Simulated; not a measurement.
The calculation used DFT PBE, scalar-relativistic, plane waves, PAW. Cutoff 420 eV, Γ-centred meshes of about 0.25 Å⁻¹ or finer for metals and 0.3 Å⁻¹ for insulators (2π included), Gaussian smearing. No spin polarisation. Cell and atoms relax within the symmetry of the start, first on a coarse mesh.

One candidate of a structure search for SnSe2 was a cell proposed by chemical analogy (Ibam), with a guessed size:

```xyz
6
Lattice="-3.1972 5.3287 3.1972 3.1972 -5.3287 3.1972 3.1972 5.3287 -3.1972" Properties=species:S:1:pos:R:3 pbc="T T T"
Sn    0.0000    0.0000    1.5986
Sn    0.0000    0.0000    4.7959
Se    5.0580    1.2576    0.0000
Se   -1.8608    4.0712    3.1972
Se    1.3364    1.2576    3.1972
Se    1.8608    4.0712    0.0000
```

Question: What does it relax into?

Answer: It goes from Ibam at 36.3 Å³/atom to Ibam at 41.3 Å³/atom. Conventional cell: a = 6.691 Å, b = 10.941 Å, c = 6.770 Å. Sn is surrounded by 4 Se at 2.58 Å and 2 Sn at 3.38 Å; around Se lie 2 Sn at 2.58 Å.

```cif
data_structure
_symmetry_space_group_name_H-M 'Ibam'
_symmetry_Int_Tables_number 72
_cell_length_a 6.6909
_cell_length_b 10.9412
_cell_length_c 6.7699
_cell_angle_alpha 90.000
_cell_angle_beta 90.000
_cell_angle_gamma 90.000
_cell_volume 495.60
loop_
_atom_site_label
_atom_site_type_symbol
_atom_site_symmetry_multiplicity
_atom_site_Wyckoff_symbol
_atom_site_fract_x
_atom_site_fract_y
_atom_site_fract_z
_atom_site_occupancy
Sn1 Sn 4 a 0.00000 0.00000 0.25000 1
Se1 Se 8 j 0.79218 0.12441 0.00000 1
```

Question: How far does this end lie above the lowest SnSe2 cell of the search, and what is that cell?

Answer: It lies 50 meV/atom above the lowest cell, into which a cell as deposited in COD also relaxes. That cell is of the cadmium iodide type. Space group P-3m1 (No. 164), trigonal, a = 3.872 Å, c = 6.986 Å. Around Sn lie 6 Se at 2.75 Å; around Se lie 3 Sn at 2.75 Å. Counting Se atoms around Sn (those within 1.25 times the shortest such distance or 1.15 times the sum of covalent radii, 1.27 where that leaves under three), the guess's end has Sn 4 and the lowest cell has Sn 6. The lowest cell has 30.2 Å³/atom and a gap of 0.70 eV on its mesh, against a gap of 1.66 eV for the guess's end.

Weakly bound directions are ill-defined at this level, which has no dispersion term (Ibam, P-3m1), and this can change margins and order among such cells. Kohn–Sham gaps at this level usually fall short of measured ones. The guess's end is held by its symmetry and can be a saddle point. Forms with larger cells weren't tried and may lie lower. Some candidate types were left out of the draw beforehand, so a known form may be missing.

The guess keeps its SiS2-type motif: chains of edge-sharing SnSe4 tetrahedra, in which the Sn–Sn distance of 3.38 Å spans a shared edge and needs no metal–metal bond. The layered cell with octahedral Sn is lower in energy, as expected for SnSe2. Sn(IV) is large enough to hold six Se, whereas the smaller Si(IV) favours tetrahedra in its sulfide. The four bonds in the chain are shorter, 2.58 against 2.75 Å, but this doesn't make up for the lower coordination.

The wider gap of the chain form probably reflects stronger Sn 5s–Se 4p antibonding character at the conduction edge, together with narrower bands where chains barely overlap.

The layered cell's c of 6.986 Å is clearly longer than measured, most likely because attraction between the layers is missing, so its volume is also too large. Since dispersion usually favours the denser packing, including it would probably widen the 50 meV/atom margin rather than reverse the order.

Timing: 4 of the runs behind this (PBE cell relaxation; inputs of 3 to 6 atoms) took 12 to 74 s of wall time each, on one thread of AMD EPYC 9R45 (Zen 5). Launch command: `dft run input.yaml --threads 1 --pin off --max-ram 2560MiB --backend cpu --events-out ev --progress --plain --runs-dir out`. The hosts were shared, so the times are rough. The program was a development build.
